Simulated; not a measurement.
Point defect: Ti on a Si site in SiC

Theory: DFT PBEsol, scalar-relativistic, plane waves, PAW. Run with 420 eV cutoff, 2×2×2 k-mesh, Gaussian smearing of 0.01 eV, collinear spin.

Host crystal, relaxed:

```
Si C
1.0
     3.07804    0.00000    0.00000
    -1.53902    2.66566    0.00000
     0.00000    0.00000   10.07570
Si C
4 4
Direct
  0.66667 0.33333 0.93783
  0.33333 0.66667 0.43783
  0.00000 0.00000 0.68790
  0.00000 0.00000 0.18790
  0.66667 0.33333 0.74982
  0.33333 0.66667 0.24982
  0.00000 0.00000 0.50045
  0.00000 0.00000 0.00045
```

Supercell of 32 atoms, rows in host cell vectors: 0 -2 0; -2 0 0; 0 0 -1. Atoms relax at the host's cell from a start displaced at random by 0.06 Å near the defect, so other minima may exist. The cell is small, so energies carry finite-size errors of tenths of an eV. The host's Kohn–Sham gap is 2.12 eV. Atoms are taken from and returned to the elements' standard states. Charged cells are corrected for image charges with the computed static dielectric tensor (mean 10.6) and aligned with the host's potential at far atoms (alignment terms reach 0.31 eV; the program doubts the alignment in some charges, where it is up to 0.31 eV). No band-filling term is added, and the Fermi level counts from the host's valence band top.

Starting moments were lost in some runs.

Defect: Ti on a Si site set at (0.667, 0.333, 0.938) of the host cell. Before relaxation its nearest neighbours are 4 C at 1.89 Å.

| charge | E_f at the valence band top (eV) | over the neutral state (eV) | moment (μB) | largest move (Å) | atoms near the site |
| --- | --- | --- | --- | --- | --- |
| 0 | 1.20 | 0.00 | 0.00 | 0.12 | 3 C at 1.98 Å, 1 C at 1.99 Å |
| -1 | 3.29 | 2.09 | 0.25 | 0.18 | 3 C at 1.99 Å, 1 C at 2.00 Å |

Among the charges computed the stable one is 0 at the valence band top, changing to -1 at 2.09 eV. In charge -1 the cell has partly filled bands: a level of the defect may be part filled, the carrier may sit in the host's bands, or levels may cross between the k points, so transitions that involve it are doubtful. Without the alignment that the program doubts, the level (0/-1) would lie at 2.40 eV, outside the gap, so these runs don't decide whether the defect changes charge there. Other sites of the defect weren't tried. Fractional moments come from partly filled bands of the small cell.

Cost: 3 runs of about 14 core-minutes in all, on Intel Xeon Processor @ 2.50GHz (Skylake/Cascade Lake) (shared hosts).